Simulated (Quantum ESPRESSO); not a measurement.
Crystal: TiNi.

```
CELL_PARAMETERS angstrom
2.98807 0.00000 0.00000
0.00000 2.98807 0.00000
0.00000 0.00000 2.98807
ATOMIC_POSITIONS crystal
Ni 0.00000 0.00000 0.00000
Ti 0.50000 0.50000 0.50000
```

The cell comes from a database or a generator and needn't be the stable form of this composition.

* Program: Quantum ESPRESSO 7.5
* Task: relaxation of cell and atoms
* Functional: PBEsol
* Dispersion: D4
* Potentials or basis: GBRV 1.5 PBEsol
* Cutoff: 612 eV
* Density cutoff: 4898 eV
* k mesh: 9 × 9 × 9
* Occupations: fermi-dirac, width 0.05 eV
* Spin: collinear spin, ferromagnetic start
* Starting moments: [1.0, 1.0] μB

At the start: pressure -5.2 GPa; volume 13.34 Å³/atom.

Q: Where does the relaxation end?

A: Over 3 steps the energy falls by 6.3 meV/atom and the volume is 12.93 Å³/atom (-3.1 %); space group Pm-3m (No. 221, to 0.05 Å); moment 0.00 μB per cell.

The path:
| step | energy change (eV) | largest force (eV/Å) | pressure (GPa) | volume (Å³) |
| --- | --- | --- | --- | --- |
| 1 | 0.0000 | 0.0000 | -5.16 | 26.68 |
| 2 | -0.0066 | 0.0000 | -3.67 | 26.43 |
| 3 | -0.0126 | 0.0000 | 0.06 | 25.86 |

Final structure:
```
Ni Ti
1.0
     2.95722    0.00000    0.00000
     0.00000    2.95722    0.00000
     0.00000    0.00000    2.95722
Ni Ti
1 1
Direct
  0.00000 0.00000 0.00000
  0.50000 0.50000 0.50000
```

Caveat: pairwise dispersion overbinds metals, which lowers pressure and volume.

Run time: the PBEsol+D4 cell relaxation behind this (2 atoms in its input) took 3.1 min of wall time on 2 MPI ranks of Intel Xeon at 2.5 GHz (Skylake/Cascade Lake). The host was shared with other jobs.
